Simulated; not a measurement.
Ca₂Ta₂O₇: Electrostatic potentials at the O nuclei

Cell: a computed structure from the Materials Project (it need not be an observed phase).

Space group Fd-3m:1 (No. 227); a = 10.4488 Å.

| site | Wyckoff | site symmetry | x | y | z |
| --- | --- | --- | --- | --- | --- |
| Ca | 16d | .-3m | 0.3750 | 0.3750 | 0.6250 |
| Ta | 16c | .-3m | 0.3750 | 0.3750 | 0.1250 |
| O9 | 48f | 2.mm | 0.5000 | 0.3076 | 0.0000 |
| O17 | 8b | -43m | 0.0000 | 0.0000 | 0.5000 |

One atom of each set is listed; the run and its k-mesh use a cell of 22 atoms with edges of 7.39, 7.39, 7.39 Å.

Level of theory: DFT, r2SCAN, plane waves and PAW, scalar-relativistic, 500 eV cutoff, Γ-centred 4×4×4 k-points, Fermi–Dirac smearing 0.02 eV.

The potential at a nucleus is that of all electrons and the other nuclei. A higher potential binds the core electrons more strongly, so differences between sites of one element are the initial-state part of core-level shifts.

Question: Rank the O sites by the potential at the nucleus, lowest first, and give each against the lowest.
A. O9: 2 Ta at 1.98 Å, angle 138°; also 2 Ca at 2.66 Å
B. O17: 4 Ca at 2.26 Å

Answer: B (0.00 V), A (2.52 V).

Timing: the run behind this (22 atoms in its input) took 27 s of wall time on one thread of Intel Xeon 6975P-C (Granite Rapids). Launch command: `dft run input.yaml --threads 1 --pin off --max-ram 2560MiB --backend cpu --events-out ev --progress --plain --runs-dir out`. The host was shared, and the program was a development build.
